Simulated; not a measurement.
Al₂O₃: competing structures

Theory: DFT PBE+D3(BJ), scalar-relativistic, plane waves, PAW. Settings: cutoff 420 eV, Γ-centred meshes spaced at most about 0.3 Å⁻¹ (2π included), Gaussian smearing. No spin polarisation.

The zero of energy is the elements' standard structures at the same level (O₂ as a molecule); no fitted shifts are applied.

These are static total energies at zero pressure. Only the structures computed here compete, so a lower one can exist. Kohn–Sham gaps at this level usually fall short of measured ones.

Invented guesses and database cells were relaxed alike, and ends that match in structure were merged. ΔE counts from the first row. Coordination counts O atoms around Al (those within 1.25 times the shortest such distance or 1.15 times the sum of covalent radii; a plus sign parts nearer from farther groups; a slash parts the counts of unlike sites). The ends were matched against large subsets of the Crystallography Open Database and the Materials Project, so a missing match doesn't prove that a structure is unreported.

| # | reached from | type and space group | atoms | Å³/atom | coordination | ΔE (meV/atom) | gap on mesh (eV) | in databases |
| --- | --- | --- | --- | --- | --- | --- | --- | --- |
| 1 | a Materials Project cell | corundum, R-3c (No. 167) | 10 | 8.6 | Al 6 | 0 | 6.07 | Materials Project, matches COD |
| 2 | a cell as deposited in COD | C2/m (No. 12) | 10 | 9.5 | Al 4/6 | 30 | 4.63 | COD |
| 3 | a cell as deposited in COD (its symmetry changed) | Pmm2 (No. 25) | 10 | 9.6 | Al 4/2+4 | 140 | 3.80 | COD, symmetry changed |
| 4 | sheets of the Ni2O3 type stacked in turn | P6_3/mmc (No. 194) | 10 | 10.3 | Al 3+3 | 227 | 4.77 | no match |

The lowest: Space group R-3c (No. 167), trigonal, a = 4.780 Å, c = 13.038 Å. Around Al lie 3 O at 1.86 Å and 3 O at 1.98 Å; around O lie 2 Al at 1.86 Å and 2 Al at 1.98 Å. Its energy over the elements is −3.072 eV/atom. It is a structure that the Crystallography Open Database (COD) lists.

```xyz
10
Lattice="2.3899 1.3798 4.3460 -2.3899 1.3798 4.3460 0.0000 -2.7596 4.3460" Properties=species:S:1:pos:R:3 pbc="T T T"
Al    0.0000    0.0000    8.4474
Al    0.0000    0.0000   11.1098
Al    0.0000    0.0000    1.9283
Al    0.0000    0.0000    4.5907
O     0.9254   -1.3798    5.4325
O     1.6576    0.1115    7.6055
O    -1.6576   -0.1115    5.4325
O     0.7323    1.4913    5.4325
O    -0.7323   -1.4913    7.6055
O    -0.9254    1.3798    7.6055
```

The second: Space group C2/m (No. 12), monoclinic, a = 11.834 Å, b = 2.923 Å, c = 5.644 Å, β = 104.0°. Around Al on its first site lie 4 O at 1.76–1.80 Å; Al on its second site is surrounded by 6 O at 1.88–2.01 Å; around O on its first site lie 1 Al at 1.76 Å and 2 Al at 1.88 Å; O on its second site is surrounded by 2 Al at 1.76 Å and 1 Al at 1.88 Å; 1 more site not described. Counting O atoms around Al, the first has Al 6 and the second has Al 4/6. Cells relaxed within their symmetry can be saddle points. Some candidate types were left out of the draw beforehand, so a known form may be missing.
